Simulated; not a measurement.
Debugging a comparison of functionals at one structure of RhPb₂, space group I4/mcm (the Python package of the program (0.2.0)).

Contents of `rhpb2.vasp`:
```text
RhPb2
1.0
  -3.33700000    3.33700000    2.91550000
   3.33700000   -3.33700000    2.91550000
   3.33700000    3.33700000   -2.91550000
Rh Pb
2 4
Direct
   0.25000000    0.25000000    0.00000000
   0.75000000    0.75000000    0.00000000
   0.66600000    0.16600000    0.83200000
   0.16600000    0.33400000    0.50000000
   0.33400000    0.83400000    0.16800000
   0.83400000    0.66600000    0.50000000
```

Script `rhpb2_xc.py`:
```python
import dft as az
from ase.io import read
from tabulate import tabulate

SETTINGS = {
    "occupations": "Marzari-Vanderbilt",
    "width_ev": 0.15,
    "max_iterations": 70,
}


def main() -> None:
    atoms = read("rhpb2.vasp", format="vasp")
    cell = az.Crystal.from_ase(atoms)

    calculation = cell.calculation()
    calculation = calculation.pseudopotentials("paw")
    calculation = calculation.basis(38 * az.Ry)
    calculation = calculation.kpoints(6)
    calculation = calculation.occupations(SETTINGS["occupations"], width=SETTINGS["width_ev"])
    calculation = calculation.spin("collinear", total=18, lock="hard")
    calculation = calculation.scf(max_iterations=SETTINGS["max_iterations"])
    calculation = calculation.stress()

    rows = []
    for value in ["pbesol", "blyp", "lda"]:
        rep = calculation.functional(value).run(threads=1).report
        rows.append((value, rep["free_energy_ev"] / len(rep["lattice"]["sites"]), rep["n_iterations"], sum(rep["stress_gpa"][i][i] for i in range(3)) / 3, rep["n_kpoints"]))

    print(tabulate(rows, headers=["functional", "F/atom (eV)", "iterations", "P (GPa)", "k-points"], floatfmt=".4f", tablefmt="simple"))


if __name__ == "__main__":
    main()
```

```console
$ python rhpb2_xc.py
DeckWarning: where an SCF of this run starts from atoms to list the orders of its open shells, Pb (sites 2, 3, 4, 5, from 0) starts with 2.00 μB on its 6p shell, in the place of the 3.00 μB that the deck gives it: its open shells can hold no more by Hund's [...]
DeckWarning: output.stress: scf.convergence.dr2_threshold = 1e-7 eV (the SCF's general default) is looser than the 6e-10 eV advised for a printed stress (1e-10 eV for each atom of the cell: 6). What an SCF threshold leaves in a stress goes as its square root, [...]
functional      F/atom (eV)    iterations    P (GPa)    k-points
------------  -------------  ------------  ---------  ----------
pbesol           -9942.6487            13    53.9903          30
blyp            -10088.1084            13    65.9402          30
lda              -9820.7236            13    51.1086          30
```
(Warnings from the package without file and line, shortened.)

The script ran to its end, but the result can't be trusted. Why?

The fault: an unphysical total moment is held. Mended:

```diff
--- before
+++ after
@@ -20,3 +20,2 @@
     calculation = calculation.occupations(SETTINGS["occupations"], width=SETTINGS["width_ev"])
-    calculation = calculation.spin("collinear", total=18, lock="hard")
     calculation = calculation.scf(max_iterations=SETTINGS["max_iterations"])
```

The mended script runs so:

`python rhpb2_xc.py` gives:
```text
functional      F/atom (eV)    iterations    P (GPa)    k-points
------------  -------------  ------------  ---------  ----------
pbesol           -9949.6266             7    -0.2255          30
blyp            -10095.3973             7    12.0759          30
lda              -9827.8727             7    -3.0147          30
```

What to keep in mind:
- BLYP can be off by several per cent in the lattices of metals, and by several GPa in the pressure at a fixed cell.
- For a metal this k-point mesh is coarse: on a finer one energies can move by several to tens of meV an atom and pressures by half a GPa or more, differences at one mesh by less.
- Pressure is positive in compression.
- Spin-orbit coupling, which matters for elements this heavy, is left out.
- The starting cell is as deposited in a crystallographic database; the results hold for this polymorph, which needn't be the stable one.
- Total energies of different functionals can't be compared; pressures, moments and gaps at this one structure can.
- Finished in 36 s on 1 thread of Arm Neoverse V2 (shared host), peak memory 0.66 GiB.
